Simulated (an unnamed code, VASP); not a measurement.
## MnS: VASP beside the unnamed code

```
Mn S
1.0
     0.00000    2.80000    2.80000
     2.80000    0.00000    2.80000
     2.80000    2.80000    0.00000
Mn S
1 1
Direct
  0.00000 0.00000 0.00000
  0.75000 0.75000 0.75000
```

Alike in both runs: task relaxation of cell and atoms; functional PBEsol; k mesh 14 × 14 × 14; occupations gaussian, width 0.1 eV; collinear spin.

|  | VASP | unnamed code |
| --- | --- | --- |
| version | VASP 6.6.1 | unnamed code |
| potentials or method | VASP PAW PBE potentials, release 64 (Mn_pv, S) | scalar-relativistic, plane waves, PAW |
| plane-wave cutoff (eV) | 600 | 420 |
| valence electrons in the cell | 19 | 21 |

|  | VASP | unnamed code | unnamed code less VASP |
| --- | --- | --- | --- |
| gap on the k mesh at the Fermi level, each at its own relaxed structure (eV) | none | none | - |
| net moment per atom (μB) | 2.32 | 2.30 | -0.012 |
| size of the moment on the site where the two differ most (μB) | 4.12 | 3.90 | -0.222 |
| relaxed volume (Å³/atom) | 20.47 | 20.39 | -0.083 |
| relaxed cell length with the largest relative difference (Å) | 3.869 | 3.864 | -0.0053 |
| energy change over the relaxation (meV/atom) | -9 | -11 | -1.2 |

Site moments also hang on the region over which each program counts them. A gap of «none» marks a metal or a gap that the smearing closes. The two sets of potentials don't hold the same shells in valence.

Caveats: the PAW data sets were made with another functional, which shifts forces and pressure a little (VASP); a cell with one magnetic atom can't hold antiferromagnetic order, which such compounds often take; semilocal functionals often make such compounds metallic where correlation or magnetic order opens a gap, which also shifts bond lengths.

How long it took:

- unnamed code: 128 s of wall time on 1 thread of an Intel Xeon Platinum 8259CL (Skylake/Cascade Lake), started by `dft run input.yaml --threads 1 --pin off --max-ram 2560MiB --backend cpu --events-out ev --progress --plain --runs-dir out`.

Each time is that of a single run on a shared host, so it is rough. The unnamed code's time covers its whole relaxation, of 5 steps. The unnamed code was a development build.
